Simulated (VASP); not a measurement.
# TiSe in VASP: notebook

One slab, TiSe, is run at these levels: PBE; tasks: single point.

Everything below comes from runs of VASP 6.6.1. Logs are shortened: lines on timing, memory, paths and dates and some standing lists are left out, and cuts for length are marked.

### Step 1. The structure

The cell holds a slab with vacuum, 4 atoms: a = 4.178 Å, b = 4.178 Å, c = 14.866 Å, α = 90.00°, β = 90.00°, γ = 90.00°.

### Step 2. Single point, PBE

File INCAR:

```
PREC     = Accurate       # precision mode
ENCUT    = 400            # plane-wave cutoff, eV
EDIFF    = 1E-7           # SCF threshold, eV
ISMEAR   = 1              # smearing method
SIGMA    = 0.2            # smearing width, eV
LREAL    = F              # projectors in reciprocal space
LASPH    = T              # aspherical terms in the spheres
NELM     = 120            # most SCF steps
ALGO     = Normal         # electronic algorithm
ISIF     = 2              # what is computed and relaxed
LWAVE    = F              # write WAVECAR
LCHARG   = F              # write CHGCAR
LDIPOL   = T            
IDIPOL   = 3            
DIPOL    = 0.5 0.5 0.500
GGA      = PE             # functional
NBANDS   = 30             # bands
LVHAR    = T            
LVACPOTAV= T
```

File KPOINTS:

```
Automatic mesh
0
Gamma
  10 10 1
```

File POSCAR:

```
TiSe
1.0
    4.1783570000      0.0000000000      0.0000000000
    0.0000000000      4.1783570000      0.0000000000
    0.0000000000      0.0000000000     14.8658683614
Se Ti
2 2
Direct
    0.0000000000      0.5000000000      0.4036091168
    0.5000000000      0.0000000000      0.5963908832
    0.5000000000      0.5000000000      0.5000000000
    0.0000000000      0.0000000000      0.5000000000
```

Potentials or basis: VASP PAW PBE potentials, release 64 (Se, Ti_sv).

On the command line:

```
cat potpaw_PBE.64/Se/POTCAR potpaw_PBE.64/Ti_sv/POTCAR > POTCAR
mpirun -np 1 vasp_std > vasp.out
```

OUTCAR:

```text
PREC = Accurate
   ENCUT = 400
   EDIFF = 1E-7
   ISMEAR = 1
   LREAL = F
   LASPH = T
   NELM = 120
   ISIF = 2
   GGA = PE

 Found     21 irreducible k-points:

 Following reciprocal coordinates:
            Coordinates               Weight
  0.000000  0.000000  0.000000      1.000000
  0.100000  0.000000  0.000000      4.000000
  0.200000  0.000000  0.000000      4.000000
  0.300000  0.000000  0.000000      4.000000
  0.400000  0.000000  0.000000      4.000000
  0.500000  0.000000  0.000000      2.000000
   k-points           NKPTS =     21   k-points in BZ     NKDIM =     21   number of bands    NBANDS=     30
   number of dos      NEDOS =    301   number of ions     NIONS =      4
   total plane-waves  NPLWV =  76832
   dimension x,y,z NGX =    28 NGY =   28 NGZ =   98
   dimension x,y,z NGXF=    56 NGYF=   56 NGZF=  196
   ions per type =               2   2
   NGX,Y,Z   is equivalent  to a cutoff of  11.14, 11.14, 10.96 a.u.
   NGXF,Y,Z  is equivalent  to a cutoff of  22.28, 22.28, 21.92 a.u.
 SYSTEM =  unknown system
   PREC   = accura    normal or accurate (medium, high low for compatibility)
   ISTART =      0    job   : 0-new  1-cont  2-samecut
   ICHARG =      2    charge: 1-file 2-atom 10-const
   ISPIN  =      1    spin polarized calculation?
   LNONCOLLINEAR =      F non collinear calculations
   LSORBIT =      F    spin-orbit coupling
   LASPH  =      T    aspherical Exc in radial PAW
   ENCUT  =  400.0 eV  29.40 Ry    5.42 a.u.   6.81  6.81 24.24*2*pi/ulx,y,z
   NELM   =    120;   NELMIN=  2; NELMDL= -5     # of ELM steps
   EDIFF  = 0.1E-06   stopping-criterion for ELM
   LREAL  =      F    real-space projection
   EDIFFG = 0.1E-05   stopping-criterion for IOM
   NSW    =      0    number of steps for IOM
   IBRION =     -1    ionic relax: 0-MD 1-quasi-New 2-CG
   NFREE  =      0    steps in history (QN), initial steepest desc. (CG)
   ISIF   =      2    stress and relaxation
   ISYM   =      2    0-nonsym 1-usesym 2-fastsym
   POTIM  = 0.5000    time-step for ionic-motion
   TEBEG  =    0.0;   TEEND  =   0.0 temperature during run
   PSTRESS=    0.0 pullay stress
   NELECT =      36.0000    total number of electrons
   NUPDOWN=      -1.0000    fix difference up-down
   EMIN   =  10.00;   EMAX   =-10.00  energy-range for DOS
   EFERMI =   0.00;   METHOD = LEGACY
   ISMEAR =     1;   SIGMA  =   0.20  broadening in eV -4-tet -1-fermi 0-gaus
   EFERMI_NEDOS =   21; number of points for ismear=-14 and -15
   IALGO  =     38    algorithm
   IMIX   =      4    mixing-type and parameters
     AMIX     =   0.40;   BMIX     =  1.00
     AMIX_MAG =   1.60;   BMIX_MAG =  1.00
  volume/ion in A,a.u.               =      64.88       437.86
  Fermi-wavevector in a.u.,A,eV,Ry     =   0.847439  1.601428  9.771067  0.718153
  Thomas-Fermi vector in A             =   1.962945
   LORBIT       =      0    0 simple, 1 ext, 2 COOP (PROOUT), +10 PAW based schemes
   GGA     = PE    functional components
   LHFCALC =     F    Hartree Fock is set to
   AEXX    =    0.0000 exact exchange contribution
   IVDW    =     0    specifies the selected vdW correction
   LEPSILON=     F    determine dielectric tensor
   LRPA    =     F    only Hartree local field effects (RPA)
 non-spin polarized calculation
 Methfessel and Paxton  Order N= 1 SIGMA  =   0.20
  energy-cutoff  :      400.00
  volume of cell :      259.54
 maximum number of plane-waves:      4764
 NGX is ok and might be reduce to    28
   NGX = 13   NGY = 13   NGZ = 49

 number of electron      35.9999970 magnetization

 dipolmoment           0.000000      0.000000     -0.000000 electrons x Angstroem

 Free energy of the ion-electron system (eV)
  ---------------------------------------------------
  ext. energy  EPLUGINS =         0.00000000
  ---------------------------------------------------
  free energy    TOTEN  =       -25.99014773 eV

  energy without entropy =      -25.99097608  energy(sigma->0) =      -25.99042385

 E-fermi :  -0.8483     XC(G=0):  -4.1160

 val. band max:       -0.9294764321   @ k =   0.4000   0.3000   0.0000
 cond. band min:      -0.8262692103   @ k =   0.3000   0.1000   0.0000
 fundamental gap:      0.1032072218
 Fermi energy:        -0.8482915445

 k-point     1 :       0.0000    0.0000    0.0000
  band No.  band energies     occupation
      1     -58.0728      2.00000
      2     -58.0021      2.00000
      3     -34.5625      2.00000
      4     -34.4775      2.00000
      5     -34.3969      2.00000
      6     -34.3969      2.00000
[... 22 lines left out ...]
     29       3.2840      0.00000
     30       4.3701      0.00000

 k-point     2 :       0.1000    0.0000    0.0000
  band No.  band energies     occupation
      1     -58.0710      2.00000
      2     -58.0038      2.00000
      3     -34.5603      2.00000
      4     -34.4794      2.00000
      5     -34.3914      2.00000
      6     -34.3901      2.00000
[... 22 lines left out ...]
     29       3.3684      0.00000
     30       4.4531      0.00000

 k-point     3 :       0.2000    0.0000    0.0000
  band No.  band energies     occupation
      1     -58.0658      2.00000
      2     -58.0087      2.00000
      3     -34.5539      2.00000
      4     -34.4850      2.00000
      5     -34.3750      2.00000
      6     -34.3702      2.00000
[... 22 lines left out ...]
     29       3.6178      0.00000
     30       4.6684      0.00000

 k-point     4 :       0.3000    0.0000    0.0000
  band No.  band energies     occupation
      1     -58.0579      2.00000
      2     -58.0165      2.00000
      3     -34.5440      2.00000
      4     -34.4939      2.00000
      5     -34.3484      2.00000
      6     -34.3392      2.00000
[... 22 lines left out ...]
     29       4.0057      0.00000
     30       4.8919      0.00000

 k-point     5 :       0.4000    0.0000    0.0000
  band No.  band energies     occupation
      1     -58.0480      2.00000
      2     -58.0262      2.00000
      3     -34.5318      2.00000
      4     -34.5053      2.00000
      5     -34.3129      2.00000
      6     -34.3000      2.00000
[... 22 lines left out ...]
     29       4.3829      0.00000
     30       5.0398      0.00000

 k-point     6 :       0.5000    0.0000    0.0000
  band No.  band energies     occupation
      1     -58.0370      2.00000
      2     -58.0370      2.00000
      3     -34.5184      2.00000
      4     -34.5184      2.00000
      5     -34.2708      2.00000
      6     -34.2708      2.00000
[... 22 lines left out ...]
     29       4.6613      0.00000
     30       4.6613      0.00000

 [... further k-points ...]

------------------------ aborting loop because EDIFF is reached ----------------------------------------

  FORCE on cell =-STRESS in cart. coord.  units (eV):
  Direction    XX          YY          ZZ          XY          YZ          ZX
  --------------------------------------------------------------------------------------
  -------------------------------------------------------------------------------------
  Total       -0.3079289     -0.3079289     -0.0788773      0.0000000      0.0000000     -0.0000000
  in kB       -1.9009020     -1.9009020     -0.4869241      0.0000000      0.0000000     -0.0000000
  external PRESSURE =      -1.4295760 kB  Pullay stress =       0.0000000 kB

 VOLUME and BASIS-vectors are now :
 -----------------------------------------------------------------------------
  energy-cutoff  :      400.00
  volume of cell :      259.54
      direct lattice vectors                 reciprocal lattice vectors
     4.178357000  0.000000000  0.000000000     0.239328521  0.000000000  0.000000000
     0.000000000  4.178357000  0.000000000     0.000000000  0.239328521  0.000000000
     0.000000000  0.000000000 14.865868361     0.000000000  0.000000000  0.067268186

 POSITION                                       TOTAL-FORCE (eV/Angst)
 -----------------------------------------------------------------------------------
      0.00000      2.08918      6.00000         0.000000      0.000000     -0.026659
      2.08918      0.00000      8.86587         0.000000      0.000000      0.026659
      2.08918      2.08918      7.43293         0.000000      0.000000      0.000000
      0.00000      0.00000      7.43293         0.000000      0.000000      0.000000
 -----------------------------------------------------------------------------------
    total drift:                                0.000000     -0.000000      0.000000

  FREE ENERGIE OF THE ION-ELECTRON SYSTEM (eV)
  ---------------------------------------------------
  free  energy   TOTEN  =       -25.9901477333 eV

  energy  without entropy=      -25.9909760786  energy(sigma->0) =      -25.99042385

 vacuum level on the upper side and lower side of the slab         3.372         3.372
```

Run time: 1.7 min. Hardware: 1 thread of Intel Xeon Platinum 8488C (Sapphire Rapids), shared host; peak memory 0.3 GiB.

These settings aren't checked as converged: the numbers below hold their error.

Results:

| Item | Value |
| --- | --- |
| Free energy | -25.9901 eV |
| Largest force | 0.027 eV/Å |
| Band gap on the k mesh | none (metal or under the smearing width) |
| Work function of the upper face | 4.22 eV |
| Work function of the lower face | 4.22 eV |

### Step 3. Single point, PBE

Changes to INCAR since step 2:

```diff
@@ -2,5 +2,5 @@
 ENCUT    = 400            # plane-wave cutoff, eV
-EDIFF    = 1E-7           # SCF threshold, eV
+EDIFF    = 1E-5           # SCF threshold, eV
 ISMEAR   = 1              # smearing method
-SIGMA    = 0.2            # smearing width, eV
+SIGMA    = 0.1            # smearing width, eV
 LREAL    = F              # projectors in reciprocal space
```

KPOINTS is that of step 2.

POSCAR is that of step 2.

Potentials or basis: VASP PAW PBE potentials, release 64 (Se, Ti_sv).

On the command line:

```
cat potpaw_PBE.64/Se/POTCAR potpaw_PBE.64/Ti_sv/POTCAR > POTCAR
mpirun -np 1 vasp_std > vasp.out
```

OUTCAR:

```text
PREC = Accurate
   ENCUT = 400
   EDIFF = 1E-5
   ISMEAR = 1
   LREAL = F
   LASPH = T
   NELM = 120
   ISIF = 2
   GGA = PE

 Found     21 irreducible k-points:

 Following reciprocal coordinates:
            Coordinates               Weight
  0.000000  0.000000  0.000000      1.000000
  0.100000  0.000000  0.000000      4.000000
  0.200000  0.000000  0.000000      4.000000
  0.300000  0.000000  0.000000      4.000000
  0.400000  0.000000  0.000000      4.000000
  0.500000  0.000000  0.000000      2.000000
   k-points           NKPTS =     21   k-points in BZ     NKDIM =     21   number of bands    NBANDS=     30
   number of dos      NEDOS =    301   number of ions     NIONS =      4
[... 280 lines left out ...]
  -------------------------------------------------------------------------------------
  Total       -0.3153439     -0.3153439     -0.0798589      0.0000000      0.0000000     -0.0000000
  in kB       -1.9466757     -1.9466757     -0.4929837      0.0000000      0.0000000     -0.0000000
  external PRESSURE =      -1.4621117 kB  Pullay stress =       0.0000000 kB

 VOLUME and BASIS-vectors are now :
 -----------------------------------------------------------------------------
  energy-cutoff  :      400.00
  volume of cell :      259.54
      direct lattice vectors                 reciprocal lattice vectors
     4.178357000  0.000000000  0.000000000     0.239328521  0.000000000  0.000000000
     0.000000000  4.178357000  0.000000000     0.000000000  0.239328521  0.000000000
     0.000000000  0.000000000 14.865868361     0.000000000  0.000000000  0.067268186

 POSITION                                       TOTAL-FORCE (eV/Angst)
 -----------------------------------------------------------------------------------
      0.00000      2.08918      6.00000         0.000000      0.000000     -0.026651
      2.08918      0.00000      8.86587         0.000000      0.000000      0.026651
      2.08918      2.08918      7.43293        -0.000000     -0.000000      0.000000
      0.00000      0.00000      7.43293         0.000000     -0.000000      0.000000
 -----------------------------------------------------------------------------------
    total drift:                                0.000000     -0.000000      0.000000

  FREE ENERGIE OF THE ION-ELECTRON SYSTEM (eV)
  ---------------------------------------------------
  free  energy   TOTEN  =       -25.9920867282 eV

  energy  without entropy=      -25.9958960876  energy(sigma->0) =      -25.99335651

 vacuum level on the upper side and lower side of the slab         3.372         3.372
```

Run time: 84 s. Hardware: 1 thread of Intel Xeon Platinum 8488C (Sapphire Rapids), shared host; peak memory 0.3 GiB.

The run converged, but some of its settings lie outside the range that counts as converged, so its numbers aren't taken as properties of the slab.

Results:

```yaml
Free_energy: -25.9921 eV
Largest_force: 0.027 eV/Å
Band_gap_on_the_k_mesh: none (metal or under the smearing width)
Work_function_of_the_upper_face: 4.22 eV
Work_function_of_the_lower_face: 4.22 eV
```

### Step 4. Single point, PBE

This run uses another cell than the first one, of 77.98 Å³/atom, 1.202 times its volume.

Changes to INCAR since step 3:

```diff
@@ -2,3 +2,3 @@
 ENCUT    = 400            # plane-wave cutoff, eV
-EDIFF    = 1E-5           # SCF threshold, eV
+EDIFF    = 1E-7           # SCF threshold, eV
 ISMEAR   = 1              # smearing method
@@ -12,5 +12,2 @@
 LCHARG   = F              # write CHGCAR
-LDIPOL   = T            
-IDIPOL   = 3            
-DIPOL    = 0.5 0.5 0.500
 GGA      = PE             # functional
@@ -18,2 +15,3 @@
 LVHAR    = T            
-LVACPOTAV= T
+LVACPOTAV= T            
+IDIPOL   = 3
```

KPOINTS is that of step 3.

File POSCAR:

```
TiSe
1.0
    4.1783570000      0.0000000000      0.0000000000
    0.0000000000      4.1783570000      0.0000000000
    0.0000000000      0.0000000000     17.8658683614
Se Ti
2 2
Direct
    0.0000000000      0.5000000000      0.4197948764
    0.5000000000      0.0000000000      0.5802051236
    0.5000000000      0.5000000000      0.5000000000
    0.0000000000      0.0000000000      0.5000000000
```

On the command line:

```
cat potpaw_PBE.64/Se/POTCAR potpaw_PBE.64/Ti_sv/POTCAR > POTCAR
mpirun -np 1 vasp_std > vasp.out
```

It took 2.5 min on 1 thread of Intel Xeon Platinum 8488C (Sapphire Rapids), shared host; peak memory 0.35 GiB.

These settings aren't checked as converged: the numbers below hold their error.

What came out:

```
Free energy            : -25.9924 eV
Largest force          : 0.027 eV/Å
Band gap on the k mesh : none (metal or under the smearing width)
```

### Step 5. Single point, PBE

This run uses another cell than the first one, of 91.07 Å³/atom, 1.404 times its volume.

Changes to INCAR since step 4:

```diff
@@ -12,2 +12,5 @@
 LCHARG   = F              # write CHGCAR
+LDIPOL   = T            
+IDIPOL   = 3            
+DIPOL    = 0.5 0.5 0.500
 GGA      = PE             # functional
@@ -15,3 +18,2 @@
 LVHAR    = T            
-LVACPOTAV= T            
-IDIPOL   = 3
+LVACPOTAV= T
```

KPOINTS is that of step 4.

File POSCAR:

```
TiSe
1.0
    4.1783570000      0.0000000000      0.0000000000
    0.0000000000      4.1783570000      0.0000000000
    0.0000000000      0.0000000000     20.8658683614
Se Ti
2 2
Direct
    0.0000000000      0.5000000000      0.4313264056
    0.5000000000      0.0000000000      0.5686735944
    0.5000000000      0.5000000000      0.5000000000
    0.0000000000      0.0000000000      0.5000000000
```

On the command line:

```
cat potpaw_PBE.64/Se/POTCAR potpaw_PBE.64/Ti_sv/POTCAR > POTCAR
mpirun -np 1 vasp_std > vasp.out
```

It took 3.3 min on 1 thread of Intel Xeon Platinum 8488C (Sapphire Rapids), shared host; peak memory 0.38 GiB.

The run converged, but some of its settings lie outside the range that counts as converged, so its numbers aren't taken as properties of the slab.

Results:

* Free energy: -25.9927 eV
* Largest force: 0.027 eV/Å
* Band gap on the k mesh: none (metal or under the smearing width)
* Work function of the upper face: 4.22 eV
* Work function of the lower face: 4.22 eV

### Step 6. Single point, PBE

This run uses another cell than the first one, of 91.07 Å³/atom, 1.404 times its volume.

INCAR is that of step 5.

File KPOINTS:

```
Automatic mesh
0
Gamma
  12 12 1
```

POSCAR is that of step 5.

Potentials or basis: VASP PAW PBE potentials, release 64 (Se, Ti_sv).

On the command line:

```
cat potpaw_PBE.64/Se/POTCAR potpaw_PBE.64/Ti_sv/POTCAR > POTCAR
mpirun -np 1 vasp_std > vasp.out
```

Wall time 4.1 min (1 thread of Intel Xeon Platinum 8488C (Sapphire Rapids), shared host); peak memory 0.42 GiB.

These settings aren't checked as converged: the numbers below hold their error.

Results:

| Property | Result |
| --- | --- |
| Free energy | -25.9883 eV |
| Largest force | 0.027 eV/Å |
| Band gap on the k mesh | none (metal or under the smearing width) |
| Work function of the upper face | 4.22 eV |
| Work function of the lower face | 4.22 eV |
